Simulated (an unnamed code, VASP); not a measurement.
## Two plane-wave programs on Li2O

The input run.py:

```python
from ase.calculators.vasp import Vasp
from ase.io import read

atoms = read('Li2O.cif')
calc = Vasp(
    directory='calc',
    xc='pbesol',
    pp='PBE',
    setups='recommended',
    prec='Accurate',
    encut=520,
    ediff=1e-07,
    ismear=0,
    sigma=0.01,
    lreal=False,
    lasph=True,
    nelm=100,
    algo='Normal',
    isif=2,
    lwave=False,
    lcharg=False,
    ibrion=2,
    nsw=60,
    ediffg=-0.02,
    kpts=[10, 10, 10],
    gamma=True,
)
atoms.calc = calc

print('energy (eV):', atoms.get_potential_energy())
print('free energy (eV):', atoms.get_potential_energy(force_consistent=True))
print('forces (eV/A):')
print(atoms.get_forces())
print('stress (eV/A^3, Voigt):', atoms.get_stress())
print('Fermi level (eV):', calc.get_fermi_level())
print('cell (A, degrees):', atoms.cell.cellpar())
print('volume (A^3):', atoms.get_volume())
print('scaled positions:')
print(atoms.get_scaled_positions())
```

File Li2O.cif:

```cif
data_Li2O
_cell_length_a 3.27871011
_cell_length_b 3.28387586
_cell_length_c 3.29563425
_cell_angle_alpha 60.35473292
_cell_angle_beta 60.54827459
_cell_angle_gamma 59.67152793
_space_group_name_H-M_alt 'P1'
_space_group_name_Hall 'P 1'
_space_group_IT_number 1
loop_
_space_group_symop_operation_xyz
'x,y,z'
loop_
_atom_site_label
_atom_site_type_symbol
_atom_site_symmetry_multiplicity
_atom_site_Wyckoff_symbol
_atom_site_fract_x
_atom_site_fract_y
_atom_site_fract_z
_atom_site_occupancy
O1 O 1 a 0.0000000000 0.0000000000 0.0000000000 1
Li1 Li 1 a 0.2500000000 0.2500000000 0.2500000000 1
Li2 Li 1 a 0.7500000000 0.7500000000 0.7500000000 1
```

input.yaml

```yaml
crystal:
  lattice:
    - [3.27871011, 0.0, 0.0]
    - [1.6582148214, 2.8344601373, 0.0]
    - [1.6204306243, 0.9405931458, 2.7112163756]
  atoms:
    - { symbol: O, position: [0.0, 0.0, 0.0] }
    - { symbol: Li, position: [0.25, 0.25, 0.25] }
    - { symbol: Li, position: [0.75, 0.75, 0.75] }
hamiltonian:
  xc: pbesol
  pseudopotentials: { kind: paw }
kpoints:
  mp_grid: { grid: [10, 10, 10] }
scf:
  occupations: { method: gaussian, width: 0.01 }
output:
  forces: true
  stress: true
  write_density: true
  write_potential: true
  elf: true
  volumetric_format: npy
relax:
  f_tol: 0.01
  max_steps: 40
```

Change from the starting cell: cell strained at random at fixed volume.

Alike in both runs: task relaxation of the atoms; functional PBEsol; k mesh 10 × 10 × 10; occupations gaussian, width 0.01 eV; no spin polarisation.

|  | VASP | unnamed code |
| --- | --- | --- |
| version | VASP 6.6.1 | unnamed code |
| potentials or method | VASP PAW PBE potentials, release 64 (O, Li_sv) | unnamed-code PAW |
| plane-wave cutoff (eV) | 520 | 420 |
| valence electrons in the cell | 12 | 12 |

The unnamed code gave:

| Property | Result |
| --- | --- |
| gap on the k mesh at the Fermi level, each at its own relaxed structure (eV) | 4.75 |

Which values does VASP return?

gap on the k mesh at the Fermi level, each at its own relaxed structure (eV): 4.74.

Caveats: the relaxation stopped at its first step, so nothing moved (VASP); the PAW data sets were made with another functional, which shifts forces and pressure a little (VASP); the PAW data sets come from PBE, with cores solved anew for the run's functional, which leaves a small shift of forces and pressure (unnamed code). A k mesh can miss the band edges.

Time and hardware:

|  | VASP | unnamed code |
| --- | --- | --- |
| wall time | not given | 4 s |
| run on | 1 core | 2 threads |
| processor | Intel Xeon 6975P-C (Granite Rapids) | Intel Xeon 6975P-C (Granite Rapids) |
| launch command | `python run.py` | `dft run input.yaml --threads 2 --pin off --max-ram 5632MiB --backend cpu --events-out ev --progress --plain --runs-dir out` |

Each run was timed once on a shared host, so it is rough. The unnamed code's time covers its whole relaxation, of 2 steps. The unnamed code was a development build.
